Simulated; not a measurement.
**CdGeAs2: the effect of target pressure**

CdGeAs2:

```
CELL_PARAMETERS angstrom
-2.98887 2.98887 5.66430
2.98887 -2.98887 5.66430
2.98887 2.98887 -5.66430
ATOMIC_POSITIONS crystal
Cd 0.50000 0.50000 0.00000
Cd 0.25000 0.75000 0.50000
As 0.09622 0.12500 0.47122
As 0.37500 0.90378 0.02878
As 0.65378 0.62500 0.52878
As 0.87500 0.34622 0.97122
Ge 0.75000 0.25000 0.50000
Ge 0.00000 0.00000 0.00000
```

The cell is a database's computed one.

Alike in all runs:

```yaml
Program: an electronic-structure code
Task: relaxation of cell and atoms
Functional: PBEsol
Potentials_or_basis: built-in PAW
Cutoff: "420 eV (not typed: the program's choice for these potentials)"
k_mesh: 6 × 6 × 6
Occupations: fermi-dirac, width 0.05 eV
Spin: no spin polarisation
```

Each run relaxes the cell or the atoms first.

Q: One run gave: relaxed volume 15.78 Å³/atom; gap on the mesh none. Which target pressure did it use?
A. 30 GPa
B. 10 GPa
C. 2 GPa
D. 20 GPa
E. 0 GPa

A: A.

```csv
target pressure,relaxed volume (Å³/atom),gap on the mesh (eV)
0 GPa,24.97,0.20
2 GPa,24.21,0.16
5 GPa,23.27,0.05
10 GPa,22.05,0.35
20 GPa,20.30,0.35
30 GPa,15.78,none
```

Caveats: the plane-wave basis is chosen anew once the cell has moved, so the energies of steps on either side of that aren't comparable; the PAW data sets come from PBE, with cores solved anew for the run's functional, which leaves a small shift of forces and pressure; the volume moved by over 15 % (some runs).

A k mesh can miss the band edges.

A gap of «none» marks a metal or a gap under the smearing width.

Timing: 6 timed runs behind this (PBEsol cell relaxation; inputs of 8 atoms) took 53 s to 6.4 min of wall time each (median 84 s), on 4 threads of Arm Neoverse V1. Launch command: `dft run input.yaml --threads 4 --pin off --max-ram 11264MiB --backend cpu --events-out ev --progress --plain --runs-dir out`. The hosts were shared, so the times are rough. The program was a development build.
